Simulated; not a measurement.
The system is YbMn2Sb2.

```xyz
5
Lattice="4.5220 0.0000 0.0000 -2.2610 3.9162 0.0000 0.0000 0.0000 7.4390" Properties=species:S:1:pos:R:3 pbc="T T T"
Yb    0.0000    0.0000    0.0000
Sb    2.2610    1.3054    5.5049
Sb    0.0000    2.6108    1.9341
Mn    2.2610    1.3054    2.8268
Mn    0.0000    2.6108    4.6122
```

Base run:

* Program: an electronic-structure code
* Functional: PBE
* Potentials or basis: built-in PAW
* Cutoff: 420 eV
* Density cutoff: 1680 eV
* k mesh: 5 × 5 × 3
* Occupations: fermi-dirac, width 0.05 eV
* Spin: non-collinear spin, ferromagnetic start, spin-orbit coupling
* Starting moments: [[0.577, 0.577, 0.577], [0.0, 0.0, 0.0], [0.0, 0.0, 0.0], [2.309, 2.309, 2.309], [2.309, 2.309, 2.309]] μB

Its results: band gap on the k mesh none (metal or under the smearing width); pressure -1.8 GPa; net moment 8.37 μB per cell; largest force 0.541 eV/Å.

Q: The run is repeated on the same cell with these changes: functional from PBE to LDA; moments at the start from [0.58, 0.58, 0.58, 0.0, 0.0, 0.0, 0.0, 0 to [0.0, 0.0, 1.0, 0.0, 0.0, 0.0, 0.0, 0.0,. What comes out?

A: Band gap on the k mesh none (metal or under the smearing width); pressure -7.7 GPa; net moment 7.94 μB per cell; largest force 0.085 eV/Å.

Caveats: without U or exact exchange the f levels are misplaced, which can close gaps and shift moments and volumes; only a ferromagnetic start was run, and an antiferromagnetic order may lie lower in energy; the PAW data sets come from PBE, with cores solved anew for the run's functional, which leaves a small shift of forces and pressure (some runs).

Not every run made on this cell is shown here.

Wall times with 5 atoms in the input: LDA band structure with spin-orbit coupling, 3.2 min on 2 threads of Intel Xeon 6975P-C (Granite Rapids); PBE band structure with spin-orbit coupling, 8.3 min on 2 threads of Intel Xeon Platinum 8488C (Sapphire Rapids). The times give a sense of scale, and aren't a controlled comparison. The hosts were shared, so the times are rough. The program was a development build.
